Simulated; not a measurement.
VO2:

```xyz
12
Lattice="2.9330 0.0000 0.0000 1.1360 7.2714 0.0000 1.2853 -0.0014 7.3029" Properties=species:S:1:pos:R:3 pbc="T T T"
V     2.5254    5.9537    3.5158
V     4.0661    3.7692    5.9845
V     1.2882    3.5008    1.3184
V     2.8289    1.3164    3.7871
O     2.5666    4.6100    6.9098
O     3.9624    6.8791    2.6753
O     2.7877    2.6600    0.3931
O     1.3919    0.3909    4.6276
O     1.2069    2.1534    2.7788
O     2.6041    4.5153    2.1449
O     2.7503    2.7547    5.1580
O     4.1474    5.1166    4.5241
```

The cell comes from a database or a generator and needn't be the stable form of this composition.

| Item | Value |
| --- | --- |
| Program | unnamed code |
| Task | relaxation of cell and atoms |
| Functional | BLYP |
| Dispersion | D4 |
| Potentials or basis | built-in PAW |
| Cutoff | 420 eV (not typed: the program's choice for these potentials) |
| k mesh | 9 × 4 × 4 |
| Occupations | fermi-dirac, width 0.05 eV |
| Spin | collinear spin, ferromagnetic start |
| Starting moments | [2.0, 2.0, 2.0, 2.0, 0.0, 0.0, 0.0, 0.0, 0.0, 0.0, 0.0, 0.0] μB |

At the start: volume 12.98 Å³/atom.

Problem. How do energy, volume and symmetry change on relaxing?

Solution. It ends after 11 steps and the volume is 12.06 Å³/atom (-7.1 %); space group I4/m (No. 87, to 0.05 Å); moment 4.00 μB per cell.

The path:
| step | energy change (eV) | largest force (eV/Å) | volume (Å³) |
| --- | --- | --- | --- |
| 1 | 0.0000 | 0.6301 | 155.75 |
| 2 | -0.2554 | 0.6493 | 150.83 |
| 3 | -0.4994 | 0.5434 | 143.19 |
| 4 | -0.5302 | 1.2466 | 145.47 |
| 5 | -0.6702 | 0.1363 | 144.58 |
| 6 | -0.6807 | 0.0399 | 145.00 |
| 7 | -0.6805 | 0.0148 | 145.22 |
| 8 | -0.6802 | 0.0040 | 145.30 |
| 9 | -0.6470 | 0.0030 | 145.30 |
| 10 | -0.6513 | 0.0100 | 144.67 |
| 11 | -0.6481 | 0.0098 | 144.67 |

Final structure:
```cif
data_structure
_symmetry_space_group_name_H-M 'P 1'
_symmetry_Int_Tables_number 1
_cell_length_a 2.8581
_cell_length_b 7.2567
_cell_length_c 7.2562
_cell_angle_alpha 87.811
_cell_angle_beta 78.648
_cell_angle_gamma 78.653
_cell_volume 144.67
loop_
_atom_site_label
_atom_site_type_symbol
_atom_site_fract_x
_atom_site_fract_y
_atom_site_fract_z
_atom_site_occupancy
V1 V 0.36493 0.81484 0.45545 1
V2 V 0.82033 0.54474 0.81490 1
V3 V 0.17967 0.45526 0.18510 1
V4 V 0.63507 0.18516 0.54455 1
O1 O 0.20091 0.64352 0.95484 1
O2 O 0.84445 0.95458 0.35652 1
O3 O 0.79909 0.35648 0.04516 1
O4 O 0.15555 0.04542 0.64348 1
O5 O 0.16085 0.29416 0.38431 1
O6 O 0.54509 0.61542 0.29440 1
O7 O 0.45491 0.38458 0.70560 1
O8 O 0.83915 0.70584 0.61569 1
```

Caveat: the plane-wave basis is chosen anew once the cell has moved, so the energies of steps on either side of that aren't comparable; the pressure holds a Pulay correction of +0.8 GPa for the finite cutoff; the PAW data sets come from PBE, with cores solved anew for the run's functional, which leaves a small shift of forces and pressure.

The BLYP+D4 cell relaxation behind this (12 atoms in its input) took 12 min (wall time) on 4 threads of Intel Xeon at 2.5 GHz (Skylake/Cascade Lake), with a peak memory of 1.3 GiB. Command: `dft run input.yaml --threads 4 --pin off --max-ram 11264MiB --backend cpu --events-out ev --progress --plain --runs-dir out`. The host was shared, so the time is rough. The program was a development build.
